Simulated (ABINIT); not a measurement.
**InAs: band structure with HCTH407**

Crystal: InAs.

```
CELL_PARAMETERS angstrom
4.31140 0.00000 0.00000
-2.15570 3.73378 0.00000
0.00000 0.00000 7.08879
ATOMIC_POSITIONS crystal
In 0.33333 0.66667 0.00059
In 0.66667 0.33333 0.50059
As 0.33333 0.66667 0.37491
As 0.66667 0.33333 0.87491
```

Measurements of this composition are mostly on another form, of space group No. 216.

```
Program                                         : ABINIT 10.8.3 (patched build)
Task                                            : band structure
Functional                                      : HCTH407
Potentials or basis                             : JTH PAW PBE v2.0 sp
Cutoff                                          : 408 eV
k mesh                                          : 7 × 7 × 4
Occupations                                     : fermi-dirac, width 0.05 eV
Spin                                            : no spin polarisation
Fine-grid cutoff                                : 816.342 eV
Exchange and correlation inside the PAW spheres : full angular mesh (pawxcdev 0, this build's default; the released program takes 1)
```

```json
{
  "Largest force": "0.008 eV/Å",
  "Band gap on the k mesh": "none (metal or under the smearing width)"
}
```

Forces on the atoms (eV/Å):
```
In   0.000  0.000  0.008
In   0.000  0.000  0.008
As   0.000  0.000 -0.008
As   0.000  0.000 -0.008
```

Levels at the corners of the path, in eV from the Fermi level:
```csv
point,band 6,band 7,band 8,band 9,band 10,band 11
Γ,-0.26,-0.10,-0.03,-0.03,0.87,3.92
M,-2.16,-1.77,-0.97,1.93,2.19,3.93
K,-2.34,-2.34,-2.14,3.02,4.05,4.05
Γ,-0.26,-0.10,-0.03,-0.03,0.87,3.92
A,-0.56,-0.56,-0.56,1.37,1.37,4.56
L,-1.74,-1.65,-1.65,1.63,1.63,3.44
H,-2.93,-1.39,-1.39,2.29,2.29,4.98
A,-0.56,-0.56,-0.56,1.37,1.37,4.56
```

Wall time 63 s on 1 thread of Arm Neoverse V2, on a shared host, peak memory 0.17 GiB.

Caveat: the PAW data sets were made with another functional, which shifts forces and pressure a little; spin-orbit coupling is left out, which moves the levels of the heavy elements; this set keeps more shells in the core, which shifts pressures and gaps; this crystal is a semiconductor, whose small gap the functional closes, so the metal is an error of the method; the atomic spheres overlap.
